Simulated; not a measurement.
LaP, DFT, r2SCAN, all-electron LAPW, scalar-relativistic, run on 1 thread of Arm Neoverse V1 on a shared host.

Structure from Materials Project entry mp-2384 (possibly hypothetical), not relaxed further. The listed cell was then made from it by scaling, straining or moving an atom.

Command: `dft run input.yaml --threads 1 --pin off --max-ram 2048MiB --backend cpu --events-out ev --progress --plain --runs-dir out`

```yaml
crystal:
  lattice:
    - [0.1213300134, 3.0939153415, 3.0939153415]
    - [3.0939153415, 0.1213300134, 3.0939153415]
    - [3.0939153415, 3.0939153415, 0.1213300134]
  atoms:
    - { symbol: La, position: [0.0, 0.0, 0.0] }
    - { symbol: P, position: [0.5, 0.5, 0.5] }
kpoints:
  mp_grid: { grid: [12, 12, 12] }
scf:
  occupations: { method: fermi_dirac, width: 0.05 }
hamiltonian:
  xc: r2scan
  pseudopotentials: { kind: all_electron, lapw: { basis_error: 0.001 } }
output:
  forces: true
  stress: true
  eigenvalues: true
```

**Question.** How large is the problem that the program sets up?

**Answer.** 189 irreducible k-points, 247 plane waves at Γ, 26 bands.

**Question.** Estimate the wall time and the peak memory.

**Answer.** 38 s of wall time for 7 SCF iterations, with a peak of 0.56 GiB. Times on shared machines scatter by tens of per cent.

**Question.** And the same cell and mesh by PAW with the default files, asked for forces, stress, eigenvalues, efg, on the same hardware?

**Answer.** 25 s, peak memory 0.61 GiB.

**Question.** And the same cell and mesh by crystal-made all-electron datasets, asked for forces, stress, eigenvalues, efg, on the same hardware?

**Answer.** 43 s, peak memory 0.76 GiB.
